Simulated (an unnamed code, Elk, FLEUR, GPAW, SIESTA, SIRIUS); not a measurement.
# TiAl: programs and potentials compared

```
Ti Al
1.0
     2.83730    0.00000    0.00000
     0.00000    2.83730    0.00000
     0.00000    0.00000    4.05910
Ti Al
1 1
Cartesian
  0.0067 0.0417 -0.0220
  1.4477 1.4502 2.0516
```

Atoms were shifted at random by some hundredths of an Å from the given cell, which wasn't relaxed again for these runs.

Alike in all runs: task single point; functional PBEsol; k mesh 9 × 9 × 7; occupations fermi-dirac, width 0.05 eV; no spin polarisation; no spin-orbit coupling. Pressure is positive in compression and, in plane waves, holds the error of the finite cutoff.

```tsv
program and potentials	plane-wave cutoff (eV)	notes	pressure (GPa)	largest force (eV/Å)	energy over the undisturbed cell (meV/atom)
unnamed code, all-electron LAPW, scalar-relativistic	-	-	-3.82	0.255	-
Elk, all-electron APW+lo, large basis	-	-	-	0.256	-
SIESTA, files PseudoDojo sr-pbesol-0.4.1-standard, DZP (energy shift 0.003 Ry; two zetas on semicore shells)	-	atomic basis	-3.43	0.277	3.45
GPAW, PAW data sets generated for this functional	600	-	-3.86	0.259	3.22
SIRIUS, PseudoDojo 0.4.1 PBEsol standard (scalar relativistic)	1152	-	-3.85	0.259	-
FLEUR, all-electron, FLAPW	-	-	-	0.257	-
```

Force on atom 2 (Al), eV/Å:

```tsv
program and potentials	x	y	z
unnamed code, all-electron LAPW, scalar-relativistic	-0.096	0.044	-0.232
Elk, all-electron APW+lo, large basis	-0.096	0.044	-0.233
SIESTA, files PseudoDojo sr-pbesol-0.4.1-standard, DZP (energy shift 0.003 Ry; two zetas on semicore shells)	-0.101	0.046	-0.254
GPAW, PAW data sets generated for this functional	-0.097	0.044	-0.236
SIRIUS, PseudoDojo 0.4.1 PBEsol standard (scalar relativistic)	-0.097	0.044	-0.236
FLEUR, all-electron, FLAPW	-0.096	0.044	-0.234
```

The pressure spans -3.86 (GPAW, PAW data sets generated for this functional) to -3.43 GPa (SIESTA, files PseudoDojo sr-pbesol-0.4.1-standard, DZP (energy shift 0.003 Ry; two zetas on semicore shells)), with all-electron results at -3.82. Rows in atomic bases carry the error of their basis and grid, which can be large.

Differences between rows come from potentials, basis sets and numerical settings, since the functional is the same but for its coding. Runs on potential files found faulty are left out.

Wall times with 2 atoms in the input: PBEsol single point in the unnamed code, 53 s on one thread. The hosts were shared with other jobs. The unnamed code was a development build.
